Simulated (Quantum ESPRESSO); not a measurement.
TlCl under changes of volume

One of the cells (28.179 Å³/atom); the others are scaled copies at fixed shape and fractional positions:

```
CELL_PARAMETERS angstrom
3.83400 0.00000 0.00000
0.00000 3.83400 0.00000
0.00000 0.00000 3.83400
ATOMIC_POSITIONS crystal
Tl 0.00000 0.00000 0.00000
Cl 0.50000 0.50000 0.50000
```

| Property | Result |
| --- | --- |
| Program | Quantum ESPRESSO 7.5 |
| Functional | LDA |
| Potentials or basis | GBRV 1.5 LDA |
| Cutoff | 612 eV |
| Density cutoff | 4898 eV |
| k mesh | 7 × 7 × 7 |
| Occupations | fermi-dirac, width 0.05 eV |
| Spin | no spin polarisation |

```csv
volume (Å³/atom),energy over the lowest point (meV/atom),pressure (GPa),gap on the mesh (eV)
26.488,0.00,-1.8,2.28
27.052,6.91,-2.4,2.31
27.615,15.80,-2.9,2.33
28.179,26.27,-3.3,2.35
28.743,38.13,-3.7,2.37
29.306,?,?,?
29.870,65.43,-4.3,2.42
```

Task: What does the run at 29.306 Å³/atom give?

Result: Energy over the lowest point 51.26 meV/atom; pressure -4.0 GPa; gap on the mesh 2.40 eV.

Worked out: A Birch-Murnaghan fit of order 3 (a polynomial in V^(-2/3)) to the other rows has no minimum within the range. It gives 51.25 meV/atom at 29.306 Å³/atom, against the run's 51.26, and -dE/dV = -3.9 GPa, against -4.0. A straight line through the other rows of the gap, of slope 1.13 eV per unit of ln V (its deformation potential), gives 2.40 eV, against the run's 2.40.

Energies are extrapolated to zero smearing.

Caveats: spin-orbit coupling is left out, which as a rule narrows the gap of such compounds by several tenths of an eV; an odd mesh through Γ misses points on the zone boundary, where band edges often lie.

Run times: 7 timed runs behind this (LDA single point; inputs of 2 atoms) needed 7.6 to 9.3 s of wall time each (median 8.2 s), on 2 MPI ranks of Arm Neoverse V2. Launch command: `OMP_NUM_THREADS=1 mpirun -n 2 pw.x -nk 2 -in pw.in > pw.out`. The hosts were shared with other jobs, which can slow a run.
